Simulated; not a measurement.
Trial inputs on TlCoF3

All trials start from this input:

```yaml
crystal:
  lattice:
    - [4.200322, 0.0, 0.0]
    - [0.0, 4.200322, 0.0]
    - [0.0, 0.0, 4.200322]
  atoms:
    - { symbol: Tl, position: [0.0, 0.0, 0.0] }
    - { symbol: Co, position: [0.5, 0.5, 0.5], spin: 3.0 }
    - { symbol: F, position: [0.0, 0.5, 0.5] }
    - { symbol: F, position: [0.5, 0.0, 0.5] }
    - { symbol: F, position: [0.5, 0.5, 0.0] }
basis:
  ecutwfc: 420
kpoints:
  mp_grid: { grid: [4, 4, 4] }
hamiltonian:
  xc: pbe
scf:
  occupations: { method: gaussian, width: 0.1 }
  lower_state_search: "off"
output:
  forces: true
  stress: true
  eigenvalues: true
  populations: true
magnetization:
  spin_polarized: true
```

Command:

```bash
dft run input.yaml --threads 1 --pin off --max-ram 1331MiB --backend cpu --events-out ev --progress --plain --runs-dir out
```

The run converges in 14 SCF iterations on 10 irreducible k-points: pressure -0.86 GPa, no gap, cell moment 3.00 μB.

These settings were drawn at random to show what each does; none of the numbers is a converged property of the crystal. Each trial's input is given as a difference from the reference's; energies are extrapolated to zero smearing where there is one, and pressure is positive in compression. Charged cells sit in a uniform background, and their pressures hang on that convention.

**Question.** Trial 1:

```diff
 crystal:
   atoms:
-    - { symbol: Co, position: [0.5, 0.5, 0.5], spin: 3.0 }
+    - { symbol: Co, position: [0.5, 0.5, 0.5], spin: 2.85 }
+total_charge: 0.5
 basis:
-  ecutwfc: 420
+  ecutwfc: 310
```

How does this run end?

**Answer.** The run converges in 14 SCF iterations on 10 irreducible k-points: pressure -1.78 GPa (with the neutralising background of the charged cell), no gap, cell moment 3.50 μB. It warns that the cutoff lies under the recommended one, 420 eV for these potentials.

**Question.** Trial 2 (origin moved):

```diff
 crystal:
   atoms:
-    - { symbol: Tl, position: [0.0, 0.0, 0.0] }
-    - { symbol: Co, position: [0.5, 0.5, 0.5], spin: 3.0 }
-    - { symbol: F, position: [0.0, 0.5, 0.5] }
-    - { symbol: F, position: [0.5, 0.0, 0.5] }
-    - { symbol: F, position: [0.5, 0.5, 0.0] }
+    - { symbol: Tl, position: [0.574, 0.88, 0.147] }
+    - { symbol: Co, position: [1.074, 1.38, 0.647], spin: 2.85 }
+    - { symbol: F, position: [0.574, 1.38, 0.647] }
+    - { symbol: F, position: [1.074, 0.88, 0.647] }
+    - { symbol: F, position: [1.074, 1.38, 0.147] }
 scf:
-  occupations: { method: gaussian, width: 0.1 }
+  occupations: { method: fermi_dirac, width: "1000 K" }
```

What does the program give?

**Answer.** The run converges in 14 SCF iterations on 10 irreducible k-points: energy 1.97 meV per atom below the reference, pressure -0.72 GPa, no gap, cell moment 3.00 μB.

**Question.** Trial 3:

```diff
 crystal:
   atoms:
-    - { symbol: Co, position: [0.5, 0.5, 0.5], spin: 3.0 }
+    - { symbol: Co, position: [0.5, 0.5, 0.5], spin: 2.85 }
 kpoints:
-  mp_grid: { grid: [4, 4, 4] }
+  mp_grid: { kspacing: 1.1 }
 scf:
+  algorithm: density_mixing
+  max_iter: 98
```

How does this run end?

**Answer.** The run converges in 15 SCF iterations on 4 irreducible k-points: energy 8.95 meV per atom above the reference, pressure -0.44 GPa, no gap, cell moment 3.00 μB.

**Question.** Trial 4:

```diff
 crystal:
   atoms:
-    - { symbol: Co, position: [0.5, 0.5, 0.5], spin: 3.0 }
+    - { symbol: Co, position: [0.5, 0.5, 0.5], spin: 2.85 }
 basis:
-  ecutwfc: 420
+  ecutwfc: 300
 kpoints:
-  mp_grid: { grid: [4, 4, 4] }
+  mp_grid: { grid: [3, 1, 1] }
+  band_path: { path: [[0, 0, 0], [0.5, 0, 0], [0.5, 0.5, 0.5]], npoints: 4 }
 hamiltonian:
-  xc: pbe
+  xc: rpbe
 scf:
-  occupations: { method: gaussian, width: 0.1 }
+  occupations: { method: gaussian, width: 0.049 }
+  n_extra_bands: 20
```

What happens?

**Answer.** The run converges in 13 SCF iterations on 2 irreducible k-points: pressure -1.29 GPa, no gap, cell moment 3.00 μB. It warns that the cutoff lies under the recommended one, 420 eV for these potentials; that the mesh lowers the symmetry.

**Question.** Trial 5:

```diff
 crystal:
   atoms:
-    - { symbol: Co, position: [0.5, 0.5, 0.5], spin: 3.0 }
+    - { symbol: Co, position: [0.5, 0.5, 0.5], spin: 2.85 }
 basis:
-  ecutwfc: 420
+  ecutwfc: "16 Ha"
```

What does the program give?

**Answer.** The run converges in 14 SCF iterations on 10 irreducible k-points: energy 1.96 meV per atom below the reference, pressure -0.86 GPa, no gap, cell moment 3.00 μB.

**Question.** Trial 6:

```diff
 crystal:
   atoms:
-    - { symbol: Co, position: [0.5, 0.5, 0.5], spin: 3.0 }
+    - { symbol: Co, position: [0.5, 0.5, 0.5] }
 basis:
-  ecutwfc: 420
+  ecutrho_ratio: 10
 kpoints:
-  mp_grid: { grid: [4, 4, 4] }
+  mp_grid: { kspacing: 0.49 }
 hamiltonian:
-  xc: pbe
+  xc: blyp
 scf:
-  occupations: { method: gaussian, width: 0.1 }
-  lower_state_search: "off"
+  occupations: { method: cold, width: 0.16 }
 output:
-  populations: true
-magnetization:
-  spin_polarized: true
```

How does this run end?

**Answer.** The run converges in 7 SCF iterations on 10 irreducible k-points: pressure -2.56 GPa, no gap.

**Question.** Trial 7:

```diff
 crystal:
   atoms:
-    - { symbol: Co, position: [0.5, 0.5, 0.5], spin: 3.0 }
+    - { symbol: Co, position: [0.5, 0.5, 0.5], spin: 2.85 }
 kpoints:
-  mp_grid: { grid: [4, 4, 4] }
+  mp_grid: { grid: [1, 1, 1] }
```

How does this run end?

**Answer.** The run converges in 12 SCF iterations on 1 irreducible k-point: energy 196 meV per atom below the reference, pressure -10.39 GPa, no gap, cell moment 3.00 μB.

**Question.** Trial 8:

```diff
 crystal:
   atoms:
-    - { symbol: Co, position: [0.5, 0.5, 0.5], spin: 3.0 }
+    - { symbol: Co, position: [0.5, 0.5, 0.5], spin: 2.85 }
 kpoints:
-  mp_grid: { grid: [4, 4, 4] }
+  mp_grid: { grid: [1, 1, 1] }
 scf:
-  occupations: { method: gaussian, width: 0.1 }
+  occupations: { method: cold, width: 0.055 }
+  mixing: { algorithm: broyden, ndim: 3 }
+  max_iter: 60
```

How does this run end?

**Answer.** The run converges in 17 SCF iterations on 1 irreducible k-point: energy 191 meV per atom below the reference, pressure -10.39 GPa, no gap, cell moment 3.00 μB. It warns that the state wasn't tested for a lower one.

**Question.** Trial 9:

```diff
 crystal:
   atoms:
-    - { symbol: Co, position: [0.5, 0.5, 0.5], spin: 3.0 }
+    - { symbol: Co, position: [0.5, 0.5, 0.5], spin: 1.0 }
 basis:
-  ecutwfc: 420
+  ecutwfc: 250
 kpoints:
-  mp_grid: { grid: [4, 4, 4] }
+  mp_grid: { grid: [1, 2, 1], shift: [0, 0, 0.5] }
 scf:
-  occupations: { method: gaussian, width: 0.1 }
+  occupations: { method: methfessel_paxton, width: 0.001 }
 output:
+  dos: { method: smearing }
 magnetization:
+  magnetic_field: 300
```

What happens?

**Answer.** The run converges in 21 SCF iterations on 2 irreducible k-points: pressure -0.56 GPa (unreliable at so low a cutoff), gap on the sampled k-points 0.24 eV (the reference is a metal, so it comes from the sampling or the changed settings), cell moment 3.00 μB (in the typed magnetic field). It warns that the cutoff lies under the recommended one, 420 eV for these potentials; that the state wasn't tested for a lower one; that the mesh lowers the symmetry.

**Question.** Trial 10:

```diff
 crystal:
   atoms:
-    - { symbol: Co, position: [0.5, 0.5, 0.5], spin: 3.0 }
+    - { symbol: Co, position: [0.5, 0.5, 0.5], spin: 2.85 }
 basis:
-  ecutwfc: 420
+  ecutwfc: 290
 scf:
-  occupations: { method: gaussian, width: 0.1 }
+  occupations: { method: cold }
```

What happens?

**Answer.** The run converges in 12 SCF iterations on 10 irreducible k-points: energy 751 meV per atom above the reference, pressure -0.86 GPa, no gap, cell moment 3.00 μB. It warns that the cutoff lies under the recommended one, 420 eV for these potentials; that the state wasn't tested for a lower one.

**Question.** Trial 11:

```diff
 crystal:
   atoms:
-    - { symbol: Co, position: [0.5, 0.5, 0.5], spin: 3.0 }
+    - { symbol: Co, position: [0.5, 0.5, 0.5], spin: 2.85 }
 basis:
+  ecutrho_ratio: 2.5
 kpoints:
-  mp_grid: { grid: [4, 4, 4] }
+  mp_grid: { grid: [1, 1, 1] }
 hamiltonian:
+  hubbard: { sites: [{ species: Co, l: d, u: 4.4, j: 0.35 }] }
 scf:
+  max_iter: 99
```

What happens?

**Answer.** The program refuses the input:

```text
Error: YAML parse error: error: line 14 column 18: invalid u32
```

Next try, with these keys changed back:

```diff
 basis:
-  ecutrho_ratio: 2.5
```

The run converges in 12 SCF iterations on 1 irreducible k-point: pressure -9.95 GPa, no gap, cell moment 3.00 μB. Under a U the state reached may not be the lowest.

**Question.** Trial 12:

```diff
 crystal:
   atoms:
-    - { symbol: Co, position: [0.5, 0.5, 0.5], spin: 3.0 }
+    - { symbol: Co, position: [0.5, 0.5, 0.5], spin: 2.85 }
 basis:
-  ecutwfc: 420
+  ecutwfc: 220
 scf:
+  n_extra_bands: 8
```

What happens?

**Answer.** The run converges in 15 SCF iterations on 10 irreducible k-points: energy 6.46 eV per atom above the reference, pressure -10.38 GPa (unreliable at so low a cutoff), no gap, cell moment 3.00 μB. It warns that the cutoff lies under the recommended one, 420 eV for these potentials.

Wall times with 5 atoms in the input, where recorded: RPBE single point, 6.5 s; PBE+U single point, 7.3 s; PBE single point (10 runs), 4.5 to 13 s each; BLYP single point, 7.9 s. They ran on one thread (processor not recorded). Each time covers all that its run computed. The program was a development build.
